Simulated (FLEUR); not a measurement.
# MoRu (P-6m2) in FLEUR: a series of runs, part 2 of 2

FLEUR MaX-R8.1 (later development tree).

### Step 3. Equation of state, SCAN, 14.02 Å³/atom (volume scaled by 0.94)

Changes to inp.xml since step 2:

```diff
@@ -6,3 +6,3 @@
    <calculationSetup>
-      <cutoffs Kmax="4.1" Gmax="12.7" GmaxXC="12.7" numbands="0"/>
+      <cutoffs Kmax="4.21" Gmax="13.0" GmaxXC="13.0" numbands="0"/>
       <scfLoop itmax="80" minDistance="0.0001" maxIterBroyd="30" imix="Anderson" alpha="0.05" precondParam="0.0" spinf="2.0" sdNocoIR="T"/>
@@ -27,3 +27,3 @@
       <xi:include xmlns:xi="http://www.w3.org/2001/XInclude" href="sym.xml"> </xi:include>
-      <bulkLattice scale="1.0">
+      <bulkLattice scale="0.9795861087">
          <bravaisMatrix>
@@ -37,3 +37,3 @@
       <species name="Ruthenium (Ru)" element="Ru" atomicNumber="44">
-         <mtSphere radius="2.41" gridPoints="797" logIncrement="0.016"/>
+         <mtSphere radius="2.33" gridPoints="797" logIncrement="0.016"/>
          <atomicCutoffs lmax="10" lnonsphr="10"/>
@@ -54,3 +54,3 @@
       <species name="Molybdenum (Mo)" element="Mo" atomicNumber="42">
-         <mtSphere radius="2.41" gridPoints="797" logIncrement="0.016"/>
+         <mtSphere radius="2.33" gridPoints="797" logIncrement="0.016"/>
          <atomicCutoffs lmax="10" lnonsphr="10"/>
```

Potentials or basis: all-electron, FLAPW.

The run is started by

```
$ inpgen -f crystal.txt -profile fastHighL
$ # inp.xml edited to the form shown
$ fleur_MPI
```

Run time: 50 s. Hardware: 1 thread of Intel Xeon 6975P-C (Granite Rapids), shared host; peak memory 0.1 GiB.

It converged, with:

| Item | Value |
| --- | --- |
| Free energy | -233540.8365 eV |
| Band gap on the k mesh | none (metal or under the smearing width) |
| Valence electrons inside the program's atomic spheres | Ru 14.23; Mo 11.80 (radii Ru 2.33, Mo 2.33 bohr) |

Caveat: the meta-GGA is that of a development version, with a GGA for the radial functions and cores and without core tails.

### Step 4. Equation of state, SCAN, 14.31 Å³/atom (volume scaled by 0.96)

Changes to inp.xml since step 3:

```diff
@@ -27,3 +27,3 @@
       <xi:include xmlns:xi="http://www.w3.org/2001/XInclude" href="sym.xml"> </xi:include>
-      <bulkLattice scale="0.9795861087">
+      <bulkLattice scale="0.9864848297">
          <bravaisMatrix>
```

The run is started by

```
$ inpgen -f crystal.txt -profile fastHighL
$ # inp.xml edited to the form shown
$ fleur_MPI
```

It took 50 s on 1 thread of Intel Xeon 6975P-C (Granite Rapids), shared host; peak memory 0.11 GiB.

Results (log left out):

```
Free energy                                           : -233540.8568 eV
Band gap on the k mesh                                : none (metal or under the smearing width)
Valence electrons inside the program's atomic spheres : Ru 14.19; Mo 11.75 (radii Ru 2.33, Mo 2.33 bohr)
```

Caveat: the meta-GGA is that of a development version, with a GGA for the radial functions and cores and without core tails.

### Step 5. Equation of state, SCAN, 14.91 Å³/atom

Changes to inp.xml since step 4:

```diff
@@ -27,3 +27,3 @@
       <xi:include xmlns:xi="http://www.w3.org/2001/XInclude" href="sym.xml"> </xi:include>
-      <bulkLattice scale="0.9864848297">
+      <bulkLattice scale="1.0000000000">
          <bravaisMatrix>
```

The run is started by

```
$ inpgen -f crystal.txt -profile fastHighL
$ # inp.xml edited to the form shown
$ fleur_MPI
```

It took 53 s on 1 thread of Intel Xeon 6975P-C (Granite Rapids), shared host; peak memory 0.1 GiB.

It converged, with:

```yaml
Free_energy: -233540.8267 eV
Band_gap_on_the_k_mesh: none (metal or under the smearing width)
Valence_electrons_inside_the_program's_atomic_spheres: Ru 14.12; Mo 11.68 (radii Ru 2.33, Mo 2.33 bohr)
```

Caveat: the meta-GGA is that of a development version, with a GGA for the radial functions and cores and without core tails.

### Step 6. Equation of state, SCAN, 15.51 Å³/atom (volume scaled by 1.04)

Changes to inp.xml since step 5:

```diff
@@ -27,3 +27,3 @@
       <xi:include xmlns:xi="http://www.w3.org/2001/XInclude" href="sym.xml"> </xi:include>
-      <bulkLattice scale="1.0000000000">
+      <bulkLattice scale="1.0131594038">
          <bravaisMatrix>
```

Potentials or basis: all-electron, FLAPW.

The run is started by

```
$ inpgen -f crystal.txt -profile fastHighL
$ # inp.xml edited to the form shown
$ fleur_MPI
```

It took 56 s on 1 thread of Intel Xeon 6975P-C (Granite Rapids), shared host; peak memory 0.11 GiB.

It converged, with:

```yaml
Free_energy: -233540.7183 eV
Band_gap_on_the_k_mesh: none (metal or under the smearing width)
Valence_electrons_inside_the_program's_atomic_spheres: Ru 14.06; Mo 11.61 (radii Ru 2.33, Mo 2.33 bohr)
```

Caveat: the meta-GGA is that of a development version, with a GGA for the radial functions and cores and without core tails.

### Step 7. Equation of state, SCAN, 15.80 Å³/atom (volume scaled by 1.06)

Changes to inp.xml since step 6:

```diff
@@ -27,3 +27,3 @@
       <xi:include xmlns:xi="http://www.w3.org/2001/XInclude" href="sym.xml"> </xi:include>
-      <bulkLattice scale="1.0131594038">
+      <bulkLattice scale="1.0196128224">
          <bravaisMatrix>
```

The run is started by

```
$ inpgen -f crystal.txt -profile fastHighL
$ # inp.xml edited to the form shown
$ fleur_MPI
```

It took 58 s on 1 thread of Intel Xeon 6975P-C (Granite Rapids), shared host; peak memory 0.1 GiB.

It converged, with:

- Free energy: -233540.6399 eV
- Band gap on the k mesh: none (metal or under the smearing width)
- Valence electrons inside the program's atomic spheres: Ru 14.04; Mo 11.58 (radii Ru 2.33, Mo 2.33 bohr)

Caveat: the meta-GGA is that of a development version, with a GGA for the radial functions and cores and without core tails.

### Step 8. Equation of state, SCAN

Potentials or basis: all-electron, FLAPW.

This step only gathers the single runs of the series.

What came out:

```yaml
Equilibrium_volume: 14.41 Å³/atom
Bulk_modulus_at_fixed_shape_and_positions: 306 GPa
```

Energy against volume, from the lowest point:
```csv
volume (Å³/atom),energy (meV/atom)
14.015,10.15
14.314,0.00
14.910,15.05
15.506,69.25
15.805,108.43
```

Caveat: the meta-GGA is that of a development version, with a GGA for the radial functions and cores and without core tails; the cell was scaled at fixed shape and fractional positions, which overstates the stiffness of a crystal with free parameters, most of all of layers and chains.
